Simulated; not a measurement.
YbSi2:

```
Yb Si
1.0
     3.77100    0.00000    0.00000
    -1.88550    3.26578    0.00000
     0.00000    0.00000    4.09800
Yb Si
1 2
Direct
  0.00000 0.00000 0.00000
  0.66667 0.33333 0.50000
  0.33333 0.66667 0.50000
```

Below is the output of the program for this cell. Logs are shortened: lines on timing, memory, paths and dates and some standing lists are left out, and cuts for length are marked.

```text
Warning: output.stress: scf.convergence.dr2_threshold = 1e-7 eV (the SCF's general default) is looser than the 3e-10 eV advised for a printed stress (1e-10 eV for each atom of the cell: 3). What an SCF threshold leaves in a stress goes as its square root, and in the free energy as the threshold itself, and one threshold admits the most on a small cell: of the crystals measured, under no hybrid functional and no lock of the moments, on runs that ended without the residual-converged pass, on stresses that held no estimate of that error, the worst erred by over 100 MPa in a component at 1e-7 eV an atom and by under 5 at 1e-10. Set scf.convergence.dr2_threshold to 3e-10 eV or tighter. The threshold is an SCF's pass mark: one that does not reach it within its budget of iterations ends unconverged, or closes short of it on a stop that the run arms, and scf.convergence.dr2_threshold's page says what that costs each kind of run
Warning: RAYON_NUM_THREADS=2 ignored (pool sized by the plan → 2); use --threads N
Engine: dft, x86_64-unknown-linux-gnu
Pseudopotentials: kind: paw
Pseudopotential: Yb, paw, valence charge 24, recommended cutoff 420 eV (normal), Yb.paw
Pseudopotential: Si, paw, valence charge 4, recommended cutoff 420 eV (normal), Si.paw
Functional definition: PBEsol
  exchange = pbesol_x
  correlation = pbesol_c
Crystal: 3 atoms, lattice volume = 50.468 Å³
Basis set: ecut = 420 eV, 985 PW (Γ), exchange–correlation on 54×54×60 points (8 copies of the dense FFT grid, shifted against one another)
Bands: 21, of which v1, the nominal top of the filled ones, is band 16 counted from 1 (15 counted from 0)
Symmetry: 24 space group operations
Space group: P6/mmm (ITA 191), of the structure as read, at distance tolerance 3.7e-5 Å
Magnetic group: BNS 191.233 (UNI 1463), of the structure as read, at distance tolerance 3.7e-5 Å
k-points: 32 of 294
Non-local potential: Yb, projectors of the file, l = 0: 3, l = 1: 2, l = 2: 2, l = 3: 3
Non-local potential: Si, projectors of the file, l = 0: 2, l = 1: 2, l = 2: 2
PAW form: soft (Blöchl's): semilocal exchange-correlation on the pseudo side does not see the compensation charge
PAW frozen core: Yb, regenerated for the run's functional, and the local potential with it (the file was generated under x = pbe(κ = 0.804, μ = 0.2195149727645171), c = pbe(β = 0.06672455060314922))
PAW frozen core: Si, regenerated for the run's functional, and the local potential with it (the file was generated under x = pbe(κ = 0.804, μ = 0.2195149727645171), c = pbe(β = 0.06672455060314922))
PAW one-centre angular grid: Yb, 590 points (default); XC on 64 Gauss nodes
PAW one-centre angular grid: Si, 110 points (default); XC on 64 Gauss nodes
Initial density: superposition of atomic densities (chi_scale 0.1, normalization cell)
[... 27 lines left out ...]
Absolute magnetization: 2.0000 μB (∫|ρ↑−ρ↓|, with the PAW one-centre terms)
Spin contamination: 0.0006 ħ² per cell (⟨S²⟩ above its minimum at these occupations)
Per-site moments (μB) at R_I (Å): [(0.7794672904559348, 1.2332679385000378), (0.1521263855952906, 0.8980899943635289), (0.15212638559529051, 0.8980899943635289)]
Free energy (F): -14919.601803 eV
Harris-Foulkes:  -14919.601803 eV  (|F-HF|=3.35e-9)
Internal energy: -14919.542073 eV  (E = F + TS)
E sigma→0 (E₀):  -14919.571938 eV
Entropy (-TS):   -0.059729 eV (-19.910 meV/atom)
Fermi energy:    13.851484 (↑ 15.026039, ↓ 12.676928) eV
--- Per-component energies (eV) ---
  E_band       = 117.521273
  E_kinetic    = 458.570153
  E_local      = -6297.948862  (includes V_loc(G=0)·N_el)
  E_nonlocal   = 582.079382
  E_hartree    = 2775.879453
  E_xc         = -282.199983
  E_vxc        = -310.486289  (∫ρ·V_xc dr)
  E_paw        = -8220.114862  (= ΣΔE_a)
  E_vpaw       = 133.545759  (= ΣTr[D̂ρ^β])
  E_aug_tail   = 0.000014  (compensation charges beyond the density's cutoff)
  E_ewald      = -3936.999685
  E_core_change = 1.192315  (= ΣΔE_core)
  E_smearing   = -0.059729  (= −TS)
  E_closure    = -0.000000  (closes the sum)
  Σ components = -14919.601803   (vs F -14919.601803, Δ=0.00e0)
--- Forces (eV/Å), atoms counted from 1 ---
  atom   1  Yb    -0.00000000     0.00000000     0.00000000
  atom   2  Si     0.00000000     0.00000000     0.00000000
  atom   3  Si    -0.00000000    -0.00000000     0.00000000
  max |Σ_I F_I| component: 9.25e-18 eV/Å
--- Stress (GPa, compression-positive) ---
       24.275989       0.000000      -0.000000
        0.000000      24.275989      -0.000000
       -0.000000      -0.000000       0.256120
  P = ⅓ Tr σ = 16.2694 GPa (162.694 kbar)
--- Band table (eV; the first three rows and the last of 64) ---
  k-point 0 ↑: bands = ["-38.3434", "-10.6017", "-10.4343", "-10.4343", "0.6096", "10.4939", "10.7066", "10.7066", "11.8021", "11.8656", "11.9895", "11.9895", "11.9904", "11.9904", "12.1531", "12.2081", "14.6975", "15.3592", "15.3592", "17.5388", "17.5388"]
  k-point 1 ↑: bands = ["-38.3430", "-10.6363", "-10.4321", "-10.4321", "0.8374", "9.1068", "10.7967", "10.7967", "11.8213", "11.9498", "12.0091", "12.0091", "12.0504", "12.0504", "12.1532", "13.5452", "14.5468", "14.5468", "14.8453", "17.2687", "17.2687"]
  k-point 2 ↑: bands = ["-38.3422", "-10.7043", "-10.4275", "-10.4275", "1.3659", "7.5222", "10.9757", "10.9757", "11.8584", "11.9439", "12.0653", "12.0653", "12.1533", "12.2459", "12.2459", "13.6412", "13.6412", "15.2402", "15.5032", "15.8660", "15.8660"]
  k-point 31 ↓: bands = ["-38.0226", "-10.3208", "-10.3207", "-10.2584", "4.2431", "5.5680", "8.7778", "10.8556", "11.6288", "12.3917", "12.4552", "12.4649", "12.4908", "12.4979", "12.5394", "12.5692", "15.6341", "17.6330", "18.1765", "19.1830", "19.6743"]
```

Task: What input gives this log?

Result: Single point with PBEsol, collinear spin, ferromagnetic start. The files as run (others can give the same):

input.yaml
```yaml
crystal:
  lattice:
    - [3.771, 0.0, 0.0]
    - [-1.8855, 3.2657817977, 0.0]
    - [0.0, 0.0, 4.098]
  atoms:
    - { symbol: Yb, position: [0.0, 0.0, 0.0], spin: 2.0 }
    - { symbol: Si, position: [0.6666666667, 0.3333333333, 0.5] }
    - { symbol: Si, position: [0.3333333333, 0.6666666667, 0.5] }
hamiltonian:
  xc: pbesol
  pseudopotentials: { kind: paw }
magnetization:
  spin_polarized: true
  initial_magnetization: 2.0
  spin_locking: { lock_magnetization: hard }
kpoints:
  mp_grid: { grid: [7, 7, 6] }
scf:
  occupations: { method: fermi_dirac, width: 0.05 }
  lower_state_search: "off"
output:
  forces: true
  stress: true
  eigenvalues: true
```

Potentials or basis: built-in PAW.
Run with:
```console
$ dft run input.yaml --threads 2 --pin off --max-ram 5632MiB --backend cpu --events-out ev --progress --plain --runs-dir out
```

Caveat: spin-orbit coupling is left out, which moves the levels of the heavy elements; the total moment is fixed, so each spin has its own Fermi level; without U or exact exchange the f levels are misplaced, which can close gaps and shift moments and volumes; the PAW data sets come from PBE, with cores solved anew for the run's functional, which leaves a small shift of forces and pressure; the thresholds are loose for stress.

Cost: the PBEsol single point behind this (3 atoms in its input) took 9.1 s of wall time on 2 threads of Intel Xeon at 2.5 GHz (Skylake/Cascade Lake), with a peak memory of 0.39 GiB. The host was shared with other jobs. The program was a development build.
